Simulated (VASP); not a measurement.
Set up this calculation in VASP 6.6.1, as the native input.

```
Task                   : relaxation of cell and atoms
Functional             : PBE
Dispersion             : D3(BJ)
Potentials or basis    : VASP PAW PBE potentials, release 64 (Si, O)
Cutoff                 : 600 eV
k mesh                 : 6 × 6 × 5
Occupations            : gaussian, width 0.03 eV
Spin                   : no spin polarisation
Further INCAR settings : ALGO = Normal; EDIFF = 1e-07; IBRION = 2; EDIFFG = -0.005; NSW = 90; ISIF = 3
```

The structure of SiO2 (Quartz) lies in POSCAR:

```
SiO2                                    
1.0
    4.9083931400     -0.0000000000     -0.0000000000
   -2.4541965700      4.2507931510      0.0000000000
    0.0000000000     -0.0000000000      5.4254508546
  Si              O             
     3     6
Direct
     0.5343757851453089    0.0000000000000000    0.3333333332999970
     0.0000000000000000    0.5343757851453088    0.6666666667000030
     0.4656242148546909    0.4656242148546912    0.0000000000000000
     0.1354368469217754    0.4101283736717304    0.8871126391991758
     0.5898716263282703    0.7253084732500453    0.2204459724991732
     0.2746915267499543    0.8645631530782240    0.5537793058991788
     0.4101283736717302    0.1354368469217758    0.1128873608008239
     0.7253084732500447    0.5898716263282696    0.7795540275008271
     0.8645631530782247    0.2746915267499546    0.4462206941008209
```

One way to write it, as run:

INCAR

```
SYSTEM = SiO2
PREC     = Accurate       ! precision mode
ENCUT    = 600            ! plane-wave cutoff, eV
EDIFF    = 1E-7           ! SCF threshold, eV
ISMEAR   = 0              ! smearing method
SIGMA    = 0.03           ! smearing width, eV
LREAL    = .FALSE.        ! projectors in reciprocal space
LASPH    = .TRUE.         ! aspherical terms in the spheres
NELM     = 80             ! most SCF steps
ALGO     = Normal         ! electronic algorithm
ISIF     = 3              ! what is computed and relaxed
LWAVE    = .FALSE.        ! write WAVECAR
LCHARG   = .FALSE.        ! write CHGCAR
GGA      = PE             ! functional
IVDW     = 12             ! dispersion correction
IBRION   = 2              ! ionic algorithm
NSW      = 90             ! ionic steps
EDIFFG   = -0.005         ! ionic threshold
KPAR     = 4
```

KPOINTS

```
regular mesh
0
G
  6 6 5
  0 0 0
```

Potentials or basis: VASP PAW PBE potentials, release 64 (Si, O).

Run with:

```sh
$ cat potpaw_PBE.64/Si/POTCAR potpaw_PBE.64/O/POTCAR > POTCAR
$ mpirun -np 4 vasp_std > vasp.out
```

It gave:

* Relaxed volume: 12.58 Å³/atom
* Relaxed cell: a = 4.911 Å, b = 4.911 Å, c = 5.420 Å, α = 90.00°, β = 90.00°, γ = 120.00°
* Space group after relaxing (to 0.05 Å): P3_121 (No. 152)
* Energy gained by relaxing: 0.0 meV/atom
* Ionic steps: 6
* Pressure after relaxing: 0.0 GPa
* Largest force after relaxing: 0.003 eV/Å
* Band gap on the k mesh: 5.84 eV, indirect (least direct gap 6.12 eV)
* Dispersion energy per atom: -0.143 eV

Caveat: an odd mesh through Γ misses points on the zone boundary, where band edges often lie.

Run time: 91 s on 4 MPI ranks on Intel(R) Xeon(R) Platinum 8259CL CPU @ 2.50GHz (Skylake/Cascade Lake), on a shared host, peak memory 0.32 GiB a rank.
